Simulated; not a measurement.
Runs of the program on Br. Symmetry: Cmce, No. 64, orthorhombic system. The conventional cell has a = 6.726 Å, b = 4.645 Å, c = 8.702 Å, α = 90.00°, β = 90.00°, γ = 90.00°. Br (site symmetry m) has 1 Br at 2.29 Å as nearest neighbours.

| task | level | cell | k mesh | cutoff (eV) | smearing | points for each segment of the path | level | run kind | gap on the mesh (eV) | pressure (GPa) | relaxed volume (Å³/atom) | largest force (eV/Å) |
| --- | --- | --- | --- | --- | --- | --- | --- | --- | --- | --- | --- | --- |
| band structure | r2SCANh | as given | 4 × 4 × 2 | 500 | fermi-dirac 0.05 eV | 4 | - | - | 2.90 | - | - | 0.35 |
| band structure | HSEsol | as given | 4 × 4 × 2 | 420 | fermi-dirac 0.05 eV | 4 | - | - | (d) | - | - | 0.11 |
| relaxation of cell and atoms | LDA | relaxed | 7 × 7 × 3 | 420 | fermi-dirac 0.05 eV | - | - | - | (c) | 0.0 | 27.49 | - |
| relaxation of cell and atoms | RPBE+D3(BJ) | relaxed | 7 × 7 × 3 | 420 | fermi-dirac 0.05 eV | - | - | - | 1.07 | 0.0 | 24.94 | - |
| band structure | B3LYP | as given | 4 × 4 × 2 | 420 | fermi-dirac 0.05 eV | 4 | - | - | 3.40 | - | - | 0.62 |
| band structure | r2SCAN0 | as given | 4 × 4 × 2 | 500 | fermi-dirac 0.05 eV | 4 | - | - | (b) | - | - | 0.03 |
| band structure | PBEsol | as given | 6 × 6 × 4 | 420 | fixed | - | pbesol | scf | 1.82 | (a) | - | 0.72 |
| band structure | r2SCAN | as given | 4 × 4 × 2 | 500 | fermi-dirac 0.05 eV | 14 | - | - | 2.17 | 0.7 | - | 0.59 |
| band structure | r2SCAN50 | as given | 4 × 4 × 2 | 500 | fermi-dirac 0.05 eV | 4 | - | - | 5.95 | - | - | 0.42 |
| band structure | LDA | as given | 7 × 7 × 3 | 420 | fermi-dirac 0.05 eV | 14 | - | - | 1.75 | -1.2 | - | 0.69 |
| Born charges and dielectric tensor | PBE | as given | 7 × 7 × 3 | 420 | fixed | - | - | - | 1.90 | - | - | - |

Alike in all rows: potentials or basis built-in PAW; no spin polarisation.

Q: Fill in the values left out.

A: (a) 0.1; (b) 4.02; (c) 1.09; (d) 3.04.

Caveats: the PAW data sets come from PBE, with cores solved anew for the run's functional, which leaves a small shift of forces and pressure (some runs); the volume moved by over 15 % (some runs); the plane-wave basis is chosen anew once the cell has moved, so the energies of steps on either side of that aren't comparable (some runs); the potentials were made for another functional, which shifts forces and pressure (some runs); the volume moved by -19 % from the deposited cell, more than functionals usually miss (some runs); the volume moved by -27 % from the deposited cell, more than functionals usually miss (some runs); odd divisions of the mesh miss points on the zone boundary, where band edges often lie, so the gap on the mesh can be too wide (some runs).

A k mesh can miss the band edges, and the runs leave out spin-orbit coupling on Br.

Not every run made on this cell is shown here.

Run times: 11 timed runs behind this (inputs of 4 atoms) took 2.3 s to 4.6 min of wall time each (median 41 s), on 2 threads of various AMD EPYC, Arm Neoverse and Intel Xeon processors. Among them: PBEsol band structure, 2.3 s; LDA cell relaxation, 8.4 s; RPBE+D3(BJ) cell relaxation, 23 s; HSEsol band structure, 1.7 min; r2SCAN0 band structure, 2 min; r2SCAN50 band structure, 4.6 min. Launch command of the longest: `dft run input.yaml --threads 2 --pin off --max-ram 5632MiB --backend cpu --events-out ev --progress --plain --runs-dir out`. This isn't a like-for-like benchmark. The hosts were shared, and the program was a development build.
